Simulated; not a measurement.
# BaAlGe: what symmetry allows forces and stress to be

```
Ba Al Ge
1.0
     4.25568    0.04353   -0.00783
    -2.09015    3.70730   -0.00784
    -0.00941   -0.01631    5.10225
Ba Al Ge
1 1 1
Cartesian
  -0.0554 0.0320 0.0000
  2.4166 1.0944 2.5433
  -0.2051 2.6081 2.5433
```

The calculation used DFT PBE, scalar-relativistic, plane waves, PAW.

Plane waves to 420 eV, a k mesh through Γ of 10×10×8 on the computed 3-atom cell and Gaussian smearing (0.10 eV); no spin polarisation.

This distorted cell has space group C2, with 2 operations.

Q: Without a calculation: in which directions can each atom feel a force?

A: A force must be left unchanged by every operation that keeps its atom in place, so it lies in the space that those operations leave fixed. Atoms that the group maps onto each other feel forces of one size.
| atom | site symmetry | operations at the site | equivalent to atom | allowed force (Cartesian) |
| --- | --- | --- | --- | --- |
| Ba1 | 2 | 2 | 1 | along (0.87, -0.50, 0.00) |
| Al2 | 2 | 2 | 2 | along (0.87, -0.50, 0.00) |
| Ge3 | 2 | 2 | 3 | along (0.87, -0.50, 0.00) |

That leaves 3 independent force components of 9, tied by 1 condition that the forces sum to zero, so 2 remain. A relaxation in this cell that keeps the symmetry moves the atoms in these directions alone.

Q: And the stress tensor?

A: It must be invariant under the point group, which leaves 4 independent components. Linear relations between components hold in this frame.

Q: Do the computed values obey this?

A: Yes. Forces (eV/Å):
```
Ba1  0.400 -0.231  0.000
Al2 -2.452  1.416  0.000
Ge3  2.052 -1.185  0.000
```

Stress (GPa, compression positive, xx yy zz yz xz xy): 6.42 11.63 3.12 0.13 0.07 4.51. The program imposes the same operations on density, forces and stress, so this confirms the analysis and is no independent test of the calculation.

Run time: the PBE single point behind this (3 atoms in its input) needed 20 s of wall time on one thread (processor not recorded). The command was `dft run input.yaml --threads 1 --pin off --max-ram 1331MiB --backend cpu --events-out ev --progress --plain --runs-dir out`. The program was a development build.
